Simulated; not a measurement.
# LuBi (Fm-3m): equation of state

An exercise on one series of results from a longer session: the logs are not shown, and one member is left open.

Program: an electronic-structure code. Level of theory: DFT PBE, scalar-relativistic, plane waves, PAW. These are calculated values, not measurements.

### Starting point

It takes space group Fm-3m (No. 225, cubic). The conventional cell has a = 6.233 Å, b = 6.233 Å, c = 6.233 Å, α = 90.00°, β = 90.00°, γ = 90.00°. Lu (site symmetry m-3m) is surrounded by 6 Bi at 3.12 Å. Bi (site symmetry m-3m) has 6 Lu at 3.12 Å as nearest neighbours.

As a file:

```xyz
2
Lattice="0.0000 3.1164 3.1164 3.1164 0.0000 3.1164 3.1164 3.1164 0.0000" Properties=species:S:1:pos:R:3 pbc="T T T"
Lu    3.1164    3.1164    3.1164
Bi    0.0000    0.0000    0.0000
```

This cell comes from an earlier session at PBE: 30.265 Å³/atom at 0.00 GPa, on a 10×10×10 mesh.

Volume factors to run: 0.980, 1.020, 0.960, 1.040.

The first run:

File input.yaml:

```yaml
crystal:
  lattice:
    - [0.0, 3.0954555436, 3.0954555436]
    - [3.0954555436, 0.0, 3.0954555436]
    - [3.0954555436, 3.0954555436, 0.0]
  atoms:
    - { symbol: Lu, position: [0.5, 0.5, 0.5] }
    - { symbol: Bi, position: [0.0, 0.0, 0.0] }
basis:
  ecutwfc: 420
  ecutrho_ratio: 4
kpoints:
  mp_grid: { grid: [10, 10, 10] }
hamiltonian:
  xc: pbe
scf:
  occupations: { method: gaussian, width: 0.05 }
output:
  forces: true
  stress: true
  eigenvalues: true
```

On the command line:

```console
> dft run input.yaml --threads 1 --pin off --max-ram 2560MiB --backend cpu --events-out ev --progress --plain --runs-dir out
```

Among the steps run: Volume × 0.980; Volume × 1.020; Scaling the volume by 0.960; Scaling the volume by 1.040.

One table of the session follows, with a row left open; its other results are not shown here.

It belongs to the step «Energy and pressure against volume». 

```
volume (Å³/atom)  energy (meV/atom)  pressure (GPa)
          29.055               8.86            2.46
          29.660                  ?               ?
          30.265               0.00            0.00
          30.871               2.07           -1.03
          31.476               7.79           -1.95
```

**Question.** Estimate the row for volume (Å³/atom) = 29.660.

Worked estimate for «energy (meV/atom)». A straight line through the neighbours (29.055, 8.86) and (30.265, 0.00) gives 8.86 + (0.00 − 8.86) × (29.660 − 29.055) / (30.265 − 29.055) = 4.43; a parabola fitted to 3 rows on both sides gives 2.27.

The run gave: energy (meV/atom): 2.09; pressure (GPa): 1.16. In «energy (meV/atom)» the line misses by +2.34 and the parabola by +0.18.

Run times: 5 of the runs behind this (PBE single point; inputs of 2 atoms) needed 3.4 to 23 s of wall time each (median 3.8 s), on one thread of Arm Neoverse V2. The hosts were shared with other jobs. The program was a development build.
